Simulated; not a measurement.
BaCoSO: the effect of fixed moment

BaCoSO:

```
Ba Co S O
1.0
     2.01771   -6.45690    0.00000
     2.01771    6.45690    0.00000
     0.00000    0.00000    6.17954
Ba Co S O
2 2 2 2
Direct
  0.38638 0.61362 0.75000
  0.61362 0.38638 0.25000
  0.09436 0.90564 0.75000
  0.90564 0.09436 0.25000
  0.69043 0.30957 0.75000
  0.30957 0.69043 0.25000
  0.00000 0.00000 0.00000
  0.00000 0.00000 0.50000
```

The cell is a database's computed one.

Alike in all runs:

* Program: an electronic-structure code
* Task: single point
* Functional: PBE
* Potentials or basis: built-in PAW
* Cutoff: 420 eV (not typed: the program's choice for these potentials)
* k mesh: 6 × 6 × 4
* Occupations: fermi-dirac, width 0.05 eV

One run gave: energy over the lowest run 391.9 meV/atom; pressure -2.0 GPa; largest force 0.79 eV/Å. Which fixed moment did it use?
A. 2
B. 1
C. 0
D. 4
E. 8

E.

| fixed moment | spin | starting moments | energy over the lowest run (meV/atom) | pressure (GPa) | largest force (eV/Å) |
| --- | --- | --- | --- | --- | --- |
| 0 | collinear spin, program default start | - | 126.8 | -7.4 | 1.29 |
| 1 | collinear spin, ferromagnetic start | [0.0, 0.0, 0.5, 0.5, 0.0, 0.0, 0.0, 0.0] μB | 118.6 | -7.3 | 1.24 |
| 2 | collinear spin, ferromagnetic start | [0.0, 0.0, 1.0, 1.0, 0.0, 0.0, 0.0, 0.0] μB | 104.8 | -6.9 | 1.10 |
| 3 | collinear spin, ferromagnetic start | [0.0, 0.0, 1.5, 1.5, 0.0, 0.0, 0.0, 0.0] μB | 83.9 | -6.4 | 1.00 |
| 4 | collinear spin, ferromagnetic start | [0.0, 0.0, 2.0, 2.0, 0.0, 0.0, 0.0, 0.0] μB | 56.2 | -5.8 | 0.87 |
| 5 | collinear spin, ferromagnetic start | [0.0, 0.0, 2.5, 2.5, 0.0, 0.0, 0.0, 0.0] μB | 24.0 | -4.8 | 0.65 |
| 6 | collinear spin, ferromagnetic start | [0.0, 0.0, 3.0, 3.0, 0.0, 0.0, 0.0, 0.0] μB | 0.0 | -3.6 | 0.45 |
| 8 | collinear spin, ferromagnetic start | [0.0, 0.0, 4.0, 4.0, 0.0, 0.0, 0.0, 0.0] μB | 391.9 | -2.0 | 0.79 |

Caveats: the total moment is fixed, so each spin has its own Fermi level; the thresholds are loose for stress; forces of over 1 eV/Å show positions far from the minimum, so gaps and moduli don't describe the material at rest (some runs).

Cost: 8 timed runs behind this (PBE single point; inputs of 8 atoms) took 10 to 25 s of wall time each (median 22 s), on 4 threads of Arm Neoverse V1. Launch command: `dft run input.yaml --threads 4 --pin off --max-ram 11264MiB --backend cpu --events-out ev --progress --plain --runs-dir out`. The hosts were shared, and the program was a development build.
